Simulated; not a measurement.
input.yaml

```yaml
crystal:
  lattice:
    - [4.1485943071, 0.0, 0.0]
    - [-2.0742971535, 3.59278806, 0.0]
    - [0.0, 0.0, 5.3839841244]
  atoms:
    - { symbol: Ba, position: [0.0, 0.0, 0.0] }
    - { symbol: Ga, position: [0.3333333333, 0.6666666667, 0.5] }
    - { symbol: Si, position: [0.6666666667, 0.3333333333, 0.5] }
basis:
  ecutwfc: 420
kpoints:
  mp_grid: { grid: [12, 12, 8] }
hamiltonian:
  xc: pbesol
scf:
  occupations: { method: gaussian, width: 0.1 }
output:
  forces: true
  stress: true
  eigenvalues: true
  populations: true
```

Launched with
```bash
dft run input.yaml --threads 1 --pin off --max-ram 1331MiB --backend cpu --events-out ev --progress --plain --runs-dir out
```

Method: DFT PBEsol, scalar-relativistic, plane waves, PAW.

Abridged output:

```
Pseudopotentials: kind: paw
Pseudopotential: Ba, paw, valence charge 10, recommended cutoff 420 eV (normal)
Pseudopotential: Ga, paw, valence charge 13, recommended cutoff 420 eV (normal)
Pseudopotential: Si, paw, valence charge 4, recommended cutoff 420 eV (normal)
Functional definition: PBEsol
Crystal: 3 atoms, lattice volume = 80.248 Å³
Basis set: ecut = 420 eV, 1559 PW (Γ), exchange–correlation on 60×60×72 points (8 copies of the dense FFT grid, shifted against one another)
Bands: 18, of which v1, the nominal top of the filled ones, is band 14 counted from 1 (13 counted from 0)
Symmetry: 12 space group operations
Space group: P-6m2 (ITA 187), of the structure as read, at distance tolerance 4.3e-5 Å
k-points: 95 of 1152 (time reversal used)
Initial density: superposition of atomic densities (neutral atoms: chi_scale 0, normalization atom), corrected by the library's trained network
Initial wavefunctions: pseudopotential atomic-orbital guess
Functional: x = pbesol(κ = 0.804, μ = 0.12345679), c = pbesol(β = 0.046)
SCF iter   1: F=—  HF=-10228.753128 eV  |F-HF|=—  |Δ(HF+E_count)|=         —  Δρ=3.72e-3  dr2=2.54e-2  ethr=1.77e-3  ⟨swp⟩=7.5  Hψ=10334  notcnv=0
SCF iter   2: F=—  HF=-10228.747670 eV  |F-HF|=—  |Δ(HF+E_count)|=   5.46e-3  Δρ=2.28e-3  dr2=1.14e-2  ethr=9.42e-5  ⟨swp⟩=1.0  Hψ=2471  notcnv=0
SCF iter   3: F=—  HF=-10228.744859 eV  |F-HF|=—  |Δ(HF+E_count)|=   2.81e-3  Δρ=5.17e-4  dr2=3.41e-4  ethr=4.24e-5  ⟨swp⟩=2.0  Hψ=2099  notcnv=0
SCF iter   4: F=—  HF=-10228.744829 eV  |F-HF|=—  |Δ(HF+E_count)|=   3.00e-5  Δρ=1.81e-4  dr2=9.67e-5  ethr=1.26e-6  ⟨swp⟩=2.0  Hψ=2847  notcnv=0
SCF iter   5: F=—  HF=-10228.744832 eV  |F-HF|=—  |Δ(HF+E_count)|=   2.99e-6  Δρ=1.35e-4  dr2=1.05e-5  ethr=3.58e-7  ⟨swp⟩=2.0  Hψ=2894  notcnv=0  defer=1
SCF iter   6: F=—  HF=-10228.744818 eV  |F-HF|=—  |Δ(HF+E_count)|=   1.37e-5  Δρ=4.88e-5  dr2=2.57e-6  ethr=3.89e-8  ⟨swp⟩=2.0  Hψ=2820  notcnv=0  defer=2
SCF iter   7: F=—  HF=-10228.744818 eV  |F-HF|=—  |Δ(HF+E_count)|=   6.69e-7  Δρ=1.03e-5  dr2=2.11e-7  ethr=9.53e-9  ⟨swp⟩=2.0  Hψ=2870  notcnv=0  defer=2
SCF iter   8: F=-10228.744818 eV  HF=-10228.744818 eV  |F-HF|=1.11e-9  |Δ(HF+E_count)|=   1.88e-8  Δρ=3.44e-6  dr2=1.32e-8  ethr=3.70e-10  ⟨swp⟩=6.1  Hψ=8316  notcnv=0
SCF 1 converged in 8 iterations: F = -10228.744818 eV  dr2 = 1.32e-8
SCF converged after 8 iterations
Free energy (F): -10228.744818 eV
Harris-Foulkes:  -10228.744818 eV  (|F-HF|=1.11e-9)
Internal energy: -10228.737648 eV  (E = F + TS)
E sigma→0 (E₀):  -10228.741233 eV
Entropy (-TS):   -0.007169 eV (-2.390 meV/atom)
Fermi energy:    8.574633 eV
--- Per-component energies (eV) ---
  E_band       = -86.116234
  E_kinetic    = 324.864061
  E_local      = -2546.842704  (includes V_loc(G=0)·N_el)
  E_nonlocal   = 507.770725
  E_hartree    = 1158.059708
  E_xc         = -290.766803
  E_vxc        = -241.478481  (∫ρ·V_xc dr)
  E_paw        = -7586.403151  (= ΣΔE_a)
  E_vpaw       = -446.545954  (= ΣTr[D̂ρ^β])
  E_aug_tail   = -0.000126  (compensation charges beyond the density's cutoff)
  E_ewald      = -1796.465332
  E_core_change = 1.045972  (= ΣΔE_core)
  E_smearing   = -0.007169  (= −TS)
--- Forces (eV/Å), atoms counted from 1 ---
  atom   1  Ba     0.00000000     0.00000000     0.00000000
  atom   2  Ga     0.00000000     0.00000000     0.00000000
  atom   3  Si     0.00000000     0.00000000     0.00000000
--- Stress (GPa, compression-positive) ---
        0.926766       0.000000       0.000000
        0.000000       0.926766       0.000000
        0.000000       0.000000      -4.564521
  P = ⅓ Tr σ = -0.9037 GPa (-9.037 kbar)
--- Band table (eV; the first three rows and the last of 95) ---
  k-point 0: bands = ["-19.3419", "-6.1880", "-6.1880", "-6.1774", "-6.1040", "-6.1040", "-4.6724", "-4.2271", "-4.2271", "-1.4546", "6.7520", "7.7876", "7.7876", "8.0313", "9.2178", "11.6701", "11.6701", "12.0895"]
  k-point 1: bands = ["-19.3416", "-6.1877", "-6.1877", "-6.1774", "-6.1044", "-6.1044", "-4.7200", "-4.2262", "-4.2262", "-1.3450", "6.3118", "7.8195", "7.8195", "8.4484", "9.2585", "11.3442", "11.3442", "11.8737"]
  k-point 2: bands = ["-19.3407", "-6.1871", "-6.1871", "-6.1775", "-6.1054", "-6.1054", "-4.8263", "-4.2241", "-4.2241", "-1.0787", "5.6159", "7.9021", "7.9021", "9.1087", "9.3690", "10.9018", "10.9018", "11.4552"]
  k-point 94: bands = ["-19.2581", "-6.1951", "-6.1661", "-6.1357", "-6.1301", "-6.1102", "-4.7586", "-4.7373", "-4.5541", "1.0658", "1.7429", "5.2599", "7.6920", "8.3609", "11.3651", "12.1886", "12.5156", "12.9206"]
--- Löwdin populations: 3 sites ---
  site symbol q [e]
     0     Ba      8.2953
     1     Ga     13.8412
     2     Si      4.4307
  spilling = 0.016031 (of n_electrons = 27.000000)
```

Self-consistency was reached.

Timing: the PBEsol single point behind this (3 atoms in its input) needed 9.1 s (wall time) on one thread (processor not recorded). The program was a development build.
